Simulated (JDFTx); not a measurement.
## MnSe under changes of volume

One of the cells (24.642 Å³/atom); the others are scaled copies at fixed shape and fractional positions:

```
Se Mn
1.0
     0.00000    2.91000    2.91000
     2.91000    0.00000    2.91000
     2.91000    2.91000    0.00000
Se Mn
1 1
Direct
  0.75000 0.75000 0.75000
  0.00000 0.00000 0.00000
```

| Property | Result |
| --- | --- |
| Program | JDFTx 1.7.0 (patched build) |
| Functional | PBEsol |
| Potentials or basis | PseudoDojo-SR-PBEsol-0.4.1-standard with smoothed tails |
| Cutoff | 1306 eV |
| Density cutoff | 10449 eV |
| k mesh | 8 × 8 × 8 |
| Occupations | fermi-dirac, width 0.05 eV |
| Spin | collinear spin, ferromagnetic start |
| Starting moments | [0.0, 4.0] μB |

```csv
volume (Å³/atom),energy over the lowest point (meV/atom),pressure (GPa),moment (μB per cell)
23.164,14.59,2.9,4.76
23.656,?,?,?
24.149,1.58,1.0,4.87
24.642,0.00,0.0,4.89
25.135,1.22,-0.9,4.93
25.628,4.54,-1.6,4.96
26.121,10.28,-2.4,4.98
```

Q: What does the run at 23.656 Å³/atom give?

A: Energy over the lowest point 6.58 meV/atom; pressure 2.0 GPa; moment 4.83 μB per cell.

Worked out: A Birch-Murnaghan fit of order 3 (a polynomial in V^(-2/3)) to the other rows has its minimum at 24.67 Å³/atom with B0 = V·E''(V) = 44 GPa and B' = 5.6. It gives 6.33 meV/atom at 23.656 Å³/atom, against the run's 6.58, and -dE/dV = 2.1 GPa, against 2.0. A parabola through the other rows of the moment, of slope 0.0985 μB per Å³/atom there, gives 4.81 μB, against the run's 4.83.

Energies are extrapolated to zero smearing.

Caveats: a cell with one magnetic atom can't hold antiferromagnetic order, which such compounds often take.

Cost: 7 timed runs behind this (PBEsol equation of state; inputs of 2 atoms) took 7.4 to 8.3 min of wall time each (median 8 min), on one thread of Arm Neoverse V2. Launch command: `jdftx -c 1 -i MnSe.in -o MnSe.out`. The hosts were shared with other jobs, which can slow a run.
